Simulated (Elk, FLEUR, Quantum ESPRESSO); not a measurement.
CdTe: energy against volume and a worked fit

It takes space group F-43m (No. 216, cubic). The conventional cell has a = 6.410 Å, b = 6.410 Å, c = 6.410 Å, α = 90.00°, β = 90.00°, γ = 90.00°. Te (site symmetry -43m) has 4 Cd at 2.78 Å as nearest neighbours. Cd (site symmetry -43m) has 4 Te at 2.78 Å as nearest neighbours.

The cell was scaled at fixed shape and fractions and run with Quantum ESPRESSO, GBRV 1.5 LDA, cutoff 612 eV; LDA, k mesh 7 × 7 × 7 on the cell of 2 atoms, fermi-dirac occupations of 0.05 eV, no spin polarisation, no spin-orbit coupling. Energies are those that the program minimises, any entropy of the smearing included.

| V (Å³/atom) | energy over the lowest row (meV/atom) |
| --- | --- |
| 30.9465 | 24.221 |
| 31.6050 | 11.327 |
| 32.2634 | 3.463 |
| 32.9218 | 0.000 |
| 33.5803 | ? |
| 34.2387 | 4.549 |
| 34.8972 | 11.765 |

Problem. Fit the third-order Birch-Murnaghan form, give V0, B0 and B′, and predict the energy left open.

Solution. With y = (V0/V)^(2/3), E = E0 + (9 V0 B0/16) [(y - 1)³ B′ + (y - 1)² (6 - 4y)]. Least squares through the rows shown give V0 = 33.1588 Å³/atom, E0 = -0.251 meV, B0 = 46.56 GPa (1 eV/Å³ = 160.218 GPa) and B′ = 4.73, with a largest miss of 0.017 meV. At V = 33.5803 the form with these constants gives 0.509 meV; the run gave 0.520 meV an atom. Other set-ups at this level, from all their volumes (Å³/atom, GPa): Elk, all-electron APW+lo, large basis: V0 32.922, B0 46.19; FLEUR, all-electron, FLAPW: V0 32.891, B0 46.52. Measured volume: 34.02 Å³/atom at 300 K (a printed reference work), so the fit lies -2.5 % from it. The runs are for a static lattice.

Wall-clock times with 2 atoms in the input, where recorded: LDA equation of state in Quantum ESPRESSO, 72 s on 2 MPI ranks of Arm Neoverse V2. Each time covers all that its run computed. The hosts were shared with other jobs, which can slow a run. The version of Quantum ESPRESSO was 7.5.
